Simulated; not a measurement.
Structure from Materials Project entry mp-1062935 (possibly hypothetical), not relaxed further.

An input for LaHg2 and the output that it gave: DFT, LDA, all-electron LAPW, scalar-relativistic.

Command: `dft run input.yaml --threads 1 --pin off --max-ram 4096MiB --backend cpu --events-out ev --progress --plain --runs-dir out` The run took about 66 s on 1 thread of a shared machine.

```yaml
crystal:
  lattice:
    - [5.1568499104, 0.0, 0.0]
    - [-2.5784249552, 4.4659630259, 0.0]
    - [0.0, 0.0, 3.510065]
  atoms:
    - { symbol: La, position: [0.0, 0.0, 0.0] }
    - { symbol: Hg, position: [0.6666666667, 0.3333333333, 0.520587] }
    - { symbol: Hg, position: [0.3333333333, 0.6666666667, 0.479413] }
kpoints:
  mp_grid: { grid: [8, 8, 9] }
  band_path:
    path:
      - [0.0, 0.0, 0.0]
      - [0.5, 0.0, 0.0]
      - [0.3333333333, 0.3333333333, 0.0]
      - [0.0, 0.0, 0.0]
      - [0.0, 0.0, 0.5]
      - [0.5, 0.0, 0.5]
      - [0.3333333333, 0.3333333333, 0.5]
      - [0.0, 0.0, 0.5]
      - [0.5, 0.0, 0.5]
    npoints: 8
scf:
  occupations: { method: fermi_dirac, width: 0.05 }
hamiltonian:
  xc: lda
  pseudopotentials: { kind: all_electron, lapw: { basis_error: 0.0005 } }
output:
  forces: true
  stress: true
  eigenvalues: true
  fatbands: true
  populations: true
  dos: { projected: true, de: 0.2, e_range: [-14, 8] }
```

Output:

```
La: projections on atomic orbitals take those of the free atom 1s2 2s2 2p6 3s2 3p6 3d10 4s2 4p6 4d10 4f0 5s2 5p6 5d1 6s2, of charge +0.00 (hamiltonian.pseudopotentials.projection_atoms)
Hg: projections on atomic orbitals take those of the free atom 1s2 2s2 2p6 3s2 3p6 3d10 4s2 4p6 4d10 4f14 5s2 5p6 5d10 6s2, of charge +0.00 (hamiltonian.pseudopotentials.projection_atoms)
LAPW: plane waves up to 8.061 Å⁻¹, error target 5.0e-4 eV per atom; small_component_spin mean_spin; La in spheres of 1.490 Å, 29 of its electrons in bands, Dirac shells []; Hg in spheres of 1.490 Å, 44 of its electrons in bands, Dirac shells []
Engine: dft
Pseudopotentials: kind: all_electron
Pseudopotential: La, LAPW, valence charge 29, Koelling and Harmon's equation, gaussian nucleus
Pseudopotential: Hg, LAPW, valence charge 44, Koelling and Harmon's equation, gaussian nucleus
Functional definition: SPW92
  exchange = slater_x
  correlation = pw_c
Crystal: 3 atoms, lattice volume = 80.838 Å³
Basis set: ecut = 247.5830155559621 eV, 705 PW (Γ), exchange–correlation at level 2
Bands: 71, of which v1, the nominal top of the filled ones, is band 59 counted from 1 (58 counted from 0)
Symmetry: 12 space group operations
Space group: P-3m1 (ITA 164), of the structure as read, at distance tolerance 4.3e-5 Å
k-points: 70 of 576
Non-local potential: La, projectors of the file, none
Non-local potential: Hg, projectors of the file, none
Initial density: superposition of atomic densities (chi_scale 0.1, normalization cell, long waves kept (reshape's long-wave potential 0.00 eV rms))
Initial wavefunctions: plane waves of lowest kinetic energy (no species holds an atomic orbital)
Functional: x = slater, c = lda
iter 1 solved again at ethr=1.90e-3 eV; its pass at ethr=1.00e-1 eV (dr2=2.23e0 eV) is discarded
SCF iter   1: F=—  HF=-1298015.222868 eV  |F-HF|=—  |Δ(HF+E_count)|=         —  Δρ=2.84e-2  dr2=2.23e0  ethr=1.90e-3  ⟨swp⟩=2.0  Hψ=29400  notcnv=0
preconditioner: auto → LDOS  [metal: Δε(μ)=0.021 eV  Ē_g=8.839 eV  σ=0.050 eV  W_gap=0.11  n_scr=32 (ndim 8)  ℏωp=23.7 eV  f_vac=0.062  D(μ)=2.45/eV (n_scr^D=20)  β→1.0]
iter 2 solved again at ethr=7.07e-5 eV; its pass at ethr=1.90e-3 eV (dr2=8.27e-2 eV) is discarded
SCF iter   2: F=—  HF=-1298015.094501 eV  |F-HF|=—  |Δ(HF+E_count)|=   1.28e-1  Δρ=8.50e-3  dr2=8.28e-2  ethr=7.07e-5  ⟨swp⟩=2.0  Hψ=25238  notcnv=0
SCF iter   3: F=—  HF=-1298014.173059 eV  |F-HF|=—  |Δ(HF+E_count)|=   9.21e-1  Δρ=3.85e-3  dr2=3.64e-2  ethr=7.07e-5  ⟨swp⟩=3.0  Hψ=16560  notcnv=0
SCF iter   4: F=—  HF=-1298014.157930 eV  |F-HF|=—  |Δ(HF+E_count)|=         —  Δρ=1.97e-3  dr2=8.89e-3  ethr=3.11e-5  ⟨swp⟩=2.3  Hψ=14197  notcnv=0
the basis was enlarged: its passes take 116.2 KiB over the memory plan, 1 of 1 planned eigensolver slots
SCF iter   5: F=—  HF=-1298014.154881 eV  |F-HF|=—  |Δ(HF+E_count)|=   3.05e-3  Δρ=8.00e-4  dr2=8.42e-4  ethr=7.60e-6  ⟨swp⟩=2.1  Hψ=14851  notcnv=0
SCF iter   6: F=—  HF=-1298014.154871 eV  |F-HF|=—  |Δ(HF+E_count)|=   9.57e-6  Δρ=1.96e-4  dr2=2.52e-5  ethr=7.20e-7  ⟨swp⟩=2.4  Hψ=14869  notcnv=0
SCF iter   7: F=—  HF=-1298014.154872 eV  |F-HF|=—  |Δ(HF+E_count)|=   3.48e-7  Δρ=8.83e-5  dr2=3.55e-6  ethr=2.15e-8  ⟨swp⟩=2.4  Hψ=14876  notcnv=0
SCF iter   8: F=—  HF=-1298014.154873 eV  |F-HF|=—  |Δ(HF+E_count)|=   1.21e-6  Δρ=3.72e-5  dr2=6.06e-7  ethr=3.03e-9  ⟨swp⟩=2.8  Hψ=14912  notcnv=0
SCF iter   9: F=-1298014.154874 eV  HF=-1298014.154873 eV  |F-HF|=8.29e-8  |Δ(HF+E_count)|=   4.26e-7  Δρ=1.36e-5  dr2=4.93e-8  ethr=5.18e-10  ⟨swp⟩=2.9  Hψ=14938  notcnv=0
SCF 1 converged in 9 iterations: F = -1298014.154874 eV  dr2 = 4.93e-8
NSCF: frozen V_eff on 65 k-points
SCF converged after 9 iterations
Free energy (F): -1298014.154874 eV
Harris-Foulkes:  -1298014.154873 eV  (|F-HF|=8.29e-8)
Internal energy: -1298014.134965 eV  (E = F + TS)
E sigma→0 (E₀):  -1298014.144919 eV
Entropy (-TS):   -0.019908 eV (-6.636 meV/atom)
Fermi energy:    16.988241 eV
--- Per-component energies (eV) ---
  E_band       = -11741.368057
  E_kinetic    = 1467027.503610
  E_xc         = -25058.790150
  E_electrostatic = -2739982.848425  (all electrons and nuclei)
  E_smearing   = -0.019908  (= −TS)
  E_closure    = 0.000000  (closes the sum)
  E_atoms      = -1298004.962716  (free atoms, spherical and without spin; not in F)
  Σ components = -1298014.154874   (vs F -1298014.154874, Δ=0.00e0)
  Basis errors (estimates in eV, not in F): energy 1.3e-4 per atom: plane waves 1.2e-4 (6.3e-5 summed), levels above the bands 4.7e-38, relativity 6.1e-9, radial functions 1.9e-5, core shells 2.1e-9; eigenvalues (radial functions only) 1.4e-6; not estimated: angular momenta, meshes, grids; target (lapw.basis_error) 5.0e-4; muffin-tin radii La 1.490 Å, Hg 1.490 Å
--- Forces (eV/Å), atoms counted from 1 ---
  atom   1  La     0.00000000     0.00000000     0.00000000
  atom   2  Hg     0.00000000     0.00000000    -0.10547374
  atom   3  Hg     0.00000000    -0.00000000     0.10547374
  max |Σ_I F_I| component: 0.00e0 eV/Å
--- Stress (GPa, compression-positive) ---
       -7.312713      -0.000000      -0.000000
       -0.000000      -7.312713      -0.000000
       -0.000000      -0.000000      -4.159199
  P = ⅓ Tr σ = -6.2615 GPa (-62.615 kbar)
--- Band table (eV; the first three rows and the last of 70) ---
  k-point 0: bands = ["-328.2997", "-328.2997", "-328.2982", "-328.2982", "-328.2982", "-328.2982", "-328.2867", "-328.2867", "-328.2867", "-328.2867", "-242.1160", "-175.9873", "-175.9812", "-175.9812", "-98.4193", "-98.4171", "-80.3540", "-80.3492", "-80.3492", "-80.3473", "-80.3473", "-76.4913", "-76.4913", "-76.4906", "-76.4906", "-76.4905", "-76.4905", "-76.4874", "-76.4874", "-76.4874", "-76.4874", "-76.4787", "-76.4786", "-76.4785", "-76.4785", "-46.7257", "-46.7257", "-46.6909", "-46.6900", "-46.6900", "-46.6851", "-16.1754", "0.1580", "0.1580", "0.8107", "8.8016", "9.3267", "9.5947", "9.5947", "9.7897", "9.7897", "9.8101", "9.9981", "9.9981", "10.3230", "10.3230", "15.8129", "15.8129", "15.8745", "16.6115", "18.2651", "18.2651", "18.5518", "18.6089", "18.6298", "18.6298", "18.9567", "20.9989", "20.9989", "22.0027", "22.0027"]
  k-point 1: bands = ["-328.2997", "-328.2997", "-328.2982", "-328.2982", "-328.2982", "-328.2982", "-328.2867", "-328.2867", "-328.2867", "-328.2867", "-242.1160", "-175.9873", "-175.9812", "-175.9812", "-98.4193", "-98.4171", "-80.3540", "-80.3492", "-80.3492", "-80.3473", "-80.3473", "-76.4913", "-76.4913", "-76.4906", "-76.4906", "-76.4905", "-76.4905", "-76.4874", "-76.4874", "-76.4874", "-76.4874", "-76.4787", "-76.4786", "-76.4785", "-76.4785", "-46.7257", "-46.7257", "-46.6915", "-46.6900", "-46.6900", "-46.6857", "-16.1600", "0.1782", "0.1782", "0.6391", "8.8978", "9.4951", "9.5897", "9.5897", "9.7388", "9.7388", "9.9112", "9.9659", "9.9659", "10.3095", "10.3095", "15.9745", "16.0140", "16.0140", "16.9680", "18.2413", "18.2413", "18.5438", "18.5554", "18.6345", "18.6345", "18.9481", "20.1540", "20.1540", "21.5801", "22.9674"]
  k-point 2: bands = ["-328.2997", "-328.2997", "-328.2982", "-328.2982", "-328.2982", "-328.2982", "-328.2867", "-328.2867", "-328.2867", "-328.2867", "-242.1160", "-175.9873", "-175.9812", "-175.9812", "-98.4193", "-98.4171", "-80.3539", "-80.3493", "-80.3493", "-80.3473", "-80.3473", "-76.4913", "-76.4913", "-76.4906", "-76.4906", "-76.4905", "-76.4905", "-76.4874", "-76.4874", "-76.4874", "-76.4874", "-76.4787", "-76.4786", "-76.4785", "-76.4785", "-46.7256", "-46.7256", "-46.6931", "-46.6899", "-46.6899", "-46.6872", "-16.1205", "0.2301", "0.2301", "0.2325", "9.0710", "9.5315", "9.5315", "9.6603", "9.6603", "9.8906", "9.8906", "10.0528", "10.1751", "10.2733", "10.2733", "16.2878", "16.5584", "16.5584", "17.5697", "18.0925", "18.1188", "18.1188", "18.5647", "18.6652", "18.6652", "18.9187", "19.2622", "19.2622", "20.5685", "23.1783"]
  k-point 69: bands = ["-328.2997", "-328.2997", "-328.2982", "-328.2982", "-328.2982", "-328.2982", "-328.2867", "-328.2867", "-328.2867", "-328.2867", "-242.1160", "-175.9873", "-175.9812", "-175.9812", "-98.4183", "-98.4180", "-80.3538", "-80.3493", "-80.3493", "-80.3473", "-80.3473", "-76.4913", "-76.4913", "-76.4906", "-76.4906", "-76.4906", "-76.4905", "-76.4874", "-76.4874", "-76.4874", "-76.4873", "-76.4786", "-76.4786", "-76.4786", "-76.4786", "-46.7283", "-46.7107", "-46.7047", "-46.6934", "-46.6925", "-46.6868", "-16.0432", "-0.4147", "0.2870", "0.2966", "9.1058", "9.2518", "9.3403", "9.3472", "9.7347", "9.8381", "10.2251", "10.4449", "10.4628", "10.7759", "12.6007", "13.0621", "16.4616", "16.5748", "17.2036", "18.2889", "18.3681", "18.4595", "18.5273", "18.5811", "18.7327", "18.7649", "20.0148", "20.3543", "20.4739", "20.8119"]
--- Löwdin populations: 3 sites ---
  site symbol       q [e]
     0     La     57.7419
     1     Hg     79.2523
     2     Hg     79.2523
  spilling = 0.003472 (of n_electrons = 217.000000)
```
